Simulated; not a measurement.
**Ce on an Al site in AlN: two starts of the same cell (charge +1)**

Computed with a plane-wave PAW code (scalar-relativistic, PAW set soft_2): PBE+U (Ce 5 eV), one run with spin polarisation and one without, 420 eV cutoff, k-mesh 2×2×2.

The host crystal:

```
CELL_PARAMETERS angstrom
3.13020 0.00000 0.00000
-1.56510 2.71084 0.00000
0.00000 0.00000 5.01802
ATOMIC_POSITIONS crystal
Al 0.66667 0.33333 0.49923
Al 0.33333 0.66667 0.99923
N 0.66667 0.33333 0.88077
N 0.33333 0.66667 0.38077
```

The dopant sits at (0.667, 0.333, 0.499) in fractions of that cell, in a supercell of 32 atoms (matrix rows [[0,-2,0],[2,2,0],[0,0,2]]). The two runs start Ce with different moments and its neighbours at different distances; then the atoms relax.

```csv
start,starting moment on Ce (μB),final moment along the start's (μB),moment of the cell (μB),"4f electrons (Löwdin, with covalent weight)",nearest neighbours (Å),gap on the mesh (eV),carrier in a band of the host
first (2.14 to 2.33 Å to the neighbours),0,0.00,0.00,–,4 N at 2.12 to 2.21,1.91,no
second (2.22 to 2.31 Å to the neighbours),1,0.00,0.00,0.7,4 N at 2.12 to 2.21,1.90,no
```

Task: Which start ends lower?

Result: Neither: both end within 0.01 eV, with a moment that matches Ce4+ (4f0).

Caveats: a moment set at the start was lost; open f or d shells may hold a state above the lowest; the supercell is small; one random start near the defect, so other minima are possible; a known weakness of the program can leave open 4f or 5f shells on a higher state.

Time and hardware: 8 of the runs behind this needed 1.6 to 82 s of wall time each (median 20 s), on 8 threads of Intel Xeon at 2.7 GHz. For example: PBE single point (32 atoms), 2.6 s; PBE cell relaxation (4 atoms), 2.7 s; PBE phonon run, 11 s; PBE+U relaxation (4 runs, 32 atoms), 28 to 82 s each. This isn't a like-for-like benchmark. The machines were shared, and the program was a development build.
